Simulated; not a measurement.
**Denser forms of BaGe**

Computed with DFT PBE, scalar-relativistic, plane waves, PAW. Cutoff 420 eV, Γ-centred meshes of about 0.25 Å⁻¹ or finer for metals and 0.3 Å⁻¹ for insulators (2π included), Gaussian smearing. No spin polarisation.

Temperature and zero-point effects are left out. A is the lowest cell of a structure search and has the structure of a cell as deposited in COD; the others are further forms relaxed alike. Coordination counts Ge atoms around Ba (those within 1.25 times the shortest such distance or 1.15 times the sum of covalent radii, 1.27 where that leaves under three).

```
form       structure                       conventional cell  coordination  V (Å³/atom)  E over A (meV/atom)
   A  CrB type, Cmcm  a = 5.080 Å, b = 12.164 Å, c = 4.344 Å          Ba 7        33.55                    0
   B            Pbam  a = 5.721 Å, b = 11.323 Å, c = 3.905 Å          Ba 8        31.62                  121
   C        P6_3/mmc               a = 4.598 Å, c = 17.848 Å          Ba 6        40.86                  207
```

**Question.** Which form overtakes A first under pressure, and at about what pressure, if compression is neglected?

**Answer.** With H = E + PV and fixed volumes, the enthalpies cross at P = ΔE/(V_A − V), and 1 eV/Å³ = 160.2 GPa. For B: 0.121 eV / 1.93 Å³ = 10 GPa. B comes first. C is not clearly denser than A, so pressure doesn't help it. The more open form is usually the softer one, so ΔV shrinks under load and the true crossing tends to lie higher; other dense phases may step in before it.

With atoms moved at random, A came back. B and C had no clear such test and can be saddle points. Some candidate types were left out of the draw beforehand, so a known form may be missing.

Wall time of the runs, where recorded: PBE cell relaxation (5 runs, 4 to 8 atoms), 36 s to 3.1 min each on one thread; PBE phonon run, 4.2 min on 3 threads. They ran on AMD EPYC 9R45 (Zen 5). Launch command of the longest: `dft run input.yaml --threads 3 --pin off --max-ram 7680MiB --backend cpu --events-out ev --progress --plain --runs-dir out`. The times give a sense of scale, and aren't a controlled comparison. The hosts were shared, so the times are rough. The program was a development build.
